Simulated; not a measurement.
**How settings move the results for Th**

```yaml
crystal:
  lattice:
    - [0.00000, 2.54215, 2.54215]
    - [2.54215, 0.00000, 2.54215]
    - [2.54215, 2.54215, 0.00000]
  atoms:
    - { symbol: Th, position: [0.00000, 0.00000, 0.00000] }
```

Conventional cell: a = 5.084 Å, b = 5.084 Å, c = 5.084 Å, α = 90.00°, β = 90.00°, γ = 90.00°. Th (atom 1) has 12 Th at 3.60 Å as nearest neighbours.

The cell is COD entry 9008485, as deposited and not checked against the literature; nothing was relaxed.

No spin–orbit coupling, which matters for the heavy atoms here.

The calculation used an electronic-structure code, DFT, PBE, PAW with the program's default frozen-core files, scalar-relativistic.

Numerical set-up: a Γ-centred 14×14×14 k mesh, Fermi–Dirac smearing of 0.05 eV, cutoff 420 eV, no spin polarisation. One setting is then changed at a time.

```json
{"k mesh": "14×14×14 (base)", "free energy less the base's (meV/atom)": "0.0", "P (GPa)": "-1.34"}
{"k mesh": "4×4×4", "free energy less the base's (meV/atom)": "321", "P (GPa)": "3.82"}
{"k mesh": "7×7×7", "free energy less the base's (meV/atom)": "-7.9", "P (GPa)": "-2.40"}
{"k mesh": "10×10×10", "free energy less the base's (meV/atom)": "-2.4", "P (GPa)": "?"}
{"k mesh": "20×20×20", "free energy less the base's (meV/atom)": "9.6", "P (GPa)": "?"}
```

**Question.** Fill in "P (GPa)" for the row "10×10×10".

**Answer.** -1.42.

**Question.** What belongs in the row "20×20×20", column "P (GPa)"?

**Answer.** -1.24.

Time and hardware: 5 timed runs behind this needed 2.1 to 7.6 s of wall time each (median 2.5 s), on one thread (processor not recorded). The program was a development build.
